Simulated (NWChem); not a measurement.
# GaP (P1) in NWChem: convergence with empty bands

Aim: find how far empty bands must go before the results for GaP settle, at PBE. This setting moves, with any that are tied to it; all else stays.

Everything below comes from runs of NWChem 7.3.0. Logs are shortened: lines on timing, memory, paths and dates and some standing lists are left out, and cuts for length are marked.

**1. The cell of the first run**

The typed cell holds 2 atoms: a = 3.854 Å, b = 3.854 Å, c = 3.854 Å, α = 60.00°, β = 60.00°, γ = 60.00°.

The cell isn't the ideal one: atoms moved at random.

**2. With empty bands 1**

gap.nw

```
start gap
title "GaP converge"
memory 1800 mb
geometry units angstrom nocenter noautosym noautoz print
  system crystal
    lattice_vectors
         0.0000000000    2.7252500000    2.7252500000
         2.7252500000    0.0000000000    2.7252500000
         2.7252500000    2.7252500000    0.0000000000
  end
  Ga -0.0013860000 -0.0157230000  0.0174070000
  P  -0.2523760000 -0.2528720000 -0.2471860000
end
nwpw
  simulation_cell
    ngrid 24 24 24
  end
  xc pbe96
  cutoff 20.0
  ewald_ncut 8
  ewald_rcut 3.0
  pseudopotentials
    Ga library TM
    P library TM
  end
  monkhorst-pack 5 5 5
  smear 0.0018375 fermi orbitals 1
  scf pulay alpha 0.5 iterations 5 outer_iterations 1
  loop 10 10
  tolerances 1e-08 1e-08
end
set includestress .true.
task band gradient
```

Potentials or basis: NWChem's TM library (Troullier-Martins).

The run is started by

```console
nwchem gap.nw > gap.out
```

gap.out:

```text
Northwest Computational Chemistry Package (NWChem) 7.3.0
             --------------------------------------------------------

                                NWChem Input Module
                                -------------------

                                   GaP converge
                                   ------------

                             Geometry "geometry" -> ""
                             -------------------------

 Output coordinates in angstroms (scale by  1.889725989 to convert to a.u.)

  No.       Tag          Charge          X              Y              Z
 ---- ---------------- ---------- -------------- -------------- --------------
    1 Ga                  31.0000     2.72983932     2.76891123     5.40387370
    2 P                   15.0000     4.08771694     4.08906866     4.07357289

      Lattice Parameters
      ------------------

      lattice vectors in angstroms (scale by  1.889725989 to convert to a.u.)

      a1=<   0.000   2.725   2.725 >
      a2=<   2.725   0.000   2.725 >
      a3=<   2.725   2.725   0.000 >
      a=       3.854 b=      3.854 c=       3.854
      alpha=  60.000 beta=  60.000 gamma=  60.000
      omega=    40.5

      reciprocal lattice vectors in a.u.

      b1=<  -0.610   0.610   0.610 >
      b2=<   0.610  -0.610   0.610 >
      b3=<   0.610   0.610  -0.610 >

      Atomic Mass
      -----------

      Ga                68.925700
      P                 30.973760

 ==============================================================================
                                internuclear distances
 ------------------------------------------------------------------------------
       center one      |      center two      | atomic units |  angstroms
 ------------------------------------------------------------------------------
    2 P                |   1 Ga               |     4.37354  |     2.31438
 ------------------------------------------------------------------------------
                         number of included internuclear distances:          1
[... 129 lines left out ...]
      19   -0.1040972225E+02   -0.93207E-08    0.12545E-09    0.10738E-08
    - Writing fractional density.
      Filename:./gap.rho
  *** tolerance ok.    iteration terminated.

          =============  summary of results  =================

 number of electrons: spin up=    4.00000  down=    4.00000 (real space)

 total     energy    :  -0.1040972225E+02 (   -0.52049E+01/ion)
 total orbital energy:   0.3112905573E-02
 hartree   energy    :   0.9029853158E+00
 exc-corr  energy    :  -0.4261042387E+01
 ion-ion   energy    :  -0.8733959867E+01 (   -0.43670E+01/ion)
 smearing  energy    :   0.0000000000E+00

 K.S. kinetic energy :   0.3346270147E+01
 K.S. V_l  energy    :  -0.3229517514E+01
 K.S. V_nl energy    :   0.1565629437E+01
 K.S. V_Hart energy  :   0.1805970632E+01
 K.S. V_xc energy    :  -0.3485051996E+01
 K.S. V_so energy    :   0.0000000000E+00
 Virial Coefficient  :  -0.9990136166E+00

 Fermi energy =     0.2099300E+00 (   5.713eV)

 Brillouin zone point:      1
    weight=  0.016000
    k     =<   0.400   0.400   0.400> . <b1,b2,b3>
          =<   0.244   0.244   0.244>
[... 37 lines left out ...]
 orbital energies:
     0.2537763E+00 (   6.906eV) occ=0.000
     0.1023241E+00 (   2.784eV) occ=1.000
     0.5497099E-01 (   1.496eV) occ=1.000
    -0.5181919E-01 (  -1.410eV) occ=1.000
    -0.1666314E+00 (  -4.534eV) occ=1.000

 [... further points or orbitals ...]
 Total BAND energy   :  -0.1040972225E+02

 Total PSPW energy (charge correction - E + 0.5*q**2*mandelung/rs) :  -0.1040972225E+02

========================
= Gradient calculation =
========================

Translation force removed: (   -0.00057   -0.00290    0.00228)

          =============  Ion Gradients =================
 Ion Forces:
        1 Ga   (   -0.00101   -0.00482    0.00364 )
        2 P    (    0.00226    0.01071   -0.00811 )
        C.O.M. (   -0.00000    0.00000    0.00000 )
          ===============================================
          |F|       =   0.149359E-01
          |F|/nion  =   0.746793E-02
          max|Fatom|=   0.136235E-01 (   0.701eV/Angstrom)

 Generated formatted_stress_filename: ./Ga.cpp2

 Generated formatted_stress_filename: ./P.cpp2

======================
= Stress calculation =
======================

          ============= total gradient ==============
      S =  (   -0.01128    0.01277    0.01012 )
           (    0.01223   -0.01189    0.01073 )
           (    0.01088    0.01203   -0.01054 )
          ===================================================
          |S|      = 0.34251E-01

       dE/da     =     0.01634
       dE/db     =     0.01754
       dE/dc     =     0.01474
       dE/dalpha =     0.04977
       dE/dbeta  =     0.04429
       dE/dgamma =     0.05631

 output psi filename:./gap.movecs
```

It took 2.4 min on 1 thread of Intel Xeon Platinum 8488C (Sapphire Rapids), shared host; peak memory 0.2 GiB.

What came out:

```yaml
Free_energy: -283.2630 eV
Pressure: -12.7 GPa
Largest_force: 0.508 eV/Å
Band_gap_on_the_k_mesh: 1.57 eV, indirect (least direct gap 2.03 eV)
```

**3. With empty bands 2**

gap.nw: that of step 2 with these lines changed.

```diff
@@ -26,3 +26,3 @@
   monkhorst-pack 5 5 5
-  smear 0.0018375 fermi orbitals 1
+  smear 0.0018375 fermi orbitals 2
   scf pulay alpha 0.5 iterations 5 outer_iterations 1
```

Potentials or basis: NWChem's TM library (Troullier-Martins).

The run is started by

```console
nwchem gap.nw > gap.out
```

Wall time 2.3 min (1 thread of Intel Xeon Platinum 8488C (Sapphire Rapids), shared host); peak memory 0.22 GiB.

What came out:

```yaml
Free_energy: -283.2630 eV
Pressure: -12.7 GPa
Largest_force: 0.506 eV/Å
Band_gap_on_the_k_mesh: 1.57 eV, indirect (least direct gap 2.03 eV)
```

**4. With empty bands 3**

gap.nw: that of step 3 with these lines changed.

```diff
@@ -26,3 +26,3 @@
   monkhorst-pack 5 5 5
-  smear 0.0018375 fermi orbitals 2
+  smear 0.0018375 fermi orbitals 3
   scf pulay alpha 0.5 iterations 5 outer_iterations 1
```

The run is started by

```console
nwchem gap.nw > gap.out
```

It took 2.7 min on 1 thread of Intel Xeon Platinum 8488C (Sapphire Rapids), shared host; peak memory 0.24 GiB.

Results:

| Item | Value |
| --- | --- |
| Free energy | -283.2630 eV |
| Pressure | -12.7 GPa |
| Largest force | 0.508 eV/Å |
| Band gap on the k mesh | 1.57 eV, indirect (least direct gap 2.03 eV) |

**5. With empty bands 4**

gap.nw: that of step 4 with these lines changed.

```diff
@@ -26,3 +26,3 @@
   monkhorst-pack 5 5 5
-  smear 0.0018375 fermi orbitals 3
+  smear 0.0018375 fermi orbitals 4
   scf pulay alpha 0.5 iterations 5 outer_iterations 1
```

The run is started by

```console
nwchem gap.nw > gap.out
```

It took 2.7 min on 1 thread of Intel Xeon Platinum 8488C (Sapphire Rapids), shared host; peak memory 0.26 GiB.

What came out:

- Free energy: -283.2630 eV
- Pressure: -12.7 GPa
- Largest force: 0.522 eV/Å
- Band gap on the k mesh: 1.57 eV, indirect (least direct gap 2.03 eV)

**6. With empty bands 6**

gap.nw: that of step 5 with these lines changed.

```diff
@@ -26,3 +26,3 @@
   monkhorst-pack 5 5 5
-  smear 0.0018375 fermi orbitals 4
+  smear 0.0018375 fermi orbitals 6
   scf pulay alpha 0.5 iterations 5 outer_iterations 1
```

Potentials or basis: NWChem's TM library (Troullier-Martins).

The run is started by

```console
nwchem gap.nw > gap.out
```

Wall time 2.9 min (1 thread of Intel Xeon Platinum 8488C (Sapphire Rapids), shared host); peak memory 0.3 GiB.

Results:

```
Free energy            : -283.2630 eV
Pressure               : -12.7 GPa
Largest force          : 0.506 eV/Å
Band gap on the k mesh : 1.57 eV, indirect (least direct gap 2.03 eV)
```

**7. With empty bands 8**

gap.nw: that of step 6 with these lines changed.

```diff
@@ -26,3 +26,3 @@
   monkhorst-pack 5 5 5
-  smear 0.0018375 fermi orbitals 6
+  smear 0.0018375 fermi orbitals 8
   scf pulay alpha 0.5 iterations 5 outer_iterations 1
```

The run is started by

```console
nwchem gap.nw > gap.out
```

Wall time 3 min (1 thread of Intel Xeon Platinum 8488C (Sapphire Rapids), shared host); peak memory 0.33 GiB.

What came out:

| Item | Value |
| --- | --- |
| Free energy | -283.2630 eV |
| Pressure | -12.7 GPa |
| Largest force | 0.506 eV/Å |
| Band gap on the k mesh | 1.57 eV, indirect (least direct gap 2.03 eV) |

**8. With empty bands 12**

gap.nw: that of step 7 with these lines changed.

```diff
@@ -26,3 +26,3 @@
   monkhorst-pack 5 5 5
-  smear 0.0018375 fermi orbitals 8
+  smear 0.0018375 fermi orbitals 12
   scf pulay alpha 0.5 iterations 5 outer_iterations 1
```

The run is started by

```console
nwchem gap.nw > gap.out
```

It took 3.5 min on 1 thread of Intel Xeon Platinum 8488C (Sapphire Rapids), shared host; peak memory 0.4 GiB.

Results:

```yaml
Free_energy: -283.2630 eV
Pressure: -12.7 GPa
Largest_force: 0.506 eV/Å
Band_gap_on_the_k_mesh: 1.57 eV, indirect (least direct gap 2.03 eV)
```

**9. With empty bands 16**

gap.nw: that of step 8 with these lines changed.

```diff
@@ -26,3 +26,3 @@
   monkhorst-pack 5 5 5
-  smear 0.0018375 fermi orbitals 12
+  smear 0.0018375 fermi orbitals 16
   scf pulay alpha 0.5 iterations 5 outer_iterations 1
```

Potentials or basis: NWChem's TM library (Troullier-Martins).

The run is started by

```console
nwchem gap.nw > gap.out
```

It took 4 min on 1 thread of Intel Xeon Platinum 8488C (Sapphire Rapids), shared host; peak memory 0.47 GiB.

Results:

```
Free energy            : -283.2630 eV
Pressure               : -12.7 GPa
Largest force          : 0.507 eV/Å
Band gap on the k mesh : 1.57 eV, indirect (least direct gap 2.03 eV)
```

**10. Result**

```
empty bands  energy less the tightest run, at zero smearing (meV/atom)  largest force (eV/Å)  gap on the mesh (eV)  SCF cycles  CPU time (s)  peak memory (GiB)
          1                                                       0.00                 0.508                 1.573          19           150                0.2
          2                                                       0.00                 0.506                 1.569          11           140               0.22
          3                                                       0.00                 0.508                 1.569          14           160               0.24
          4                                                       0.00                 0.522                 1.568          12           160               0.26
          6                                                       0.00                 0.506                 1.569          10           170                0.3
          8                                                       0.00                 0.506                 1.569           9           180               0.33
         12                                                       0.00                 0.506                 1.569           9           210                0.4
         16                                                       0.00                 0.507                 1.569           9           240               0.47
```

Against the tightest run, the energy stays within 1 meV/atom from 1 on; the largest force stays within 0.005 eV/Å from 6 on; the gap on the mesh stays within 0.01 eV from 1 on. The tightest run that finished is the yardstick and may itself not be fully converged.

Caveats: potentials of this library can shift pressures by several GPa and gaps by up to half an eV, enough to turn an indirect gap into a direct one; an odd mesh through Γ misses points on the zone boundary, where band edges often lie.
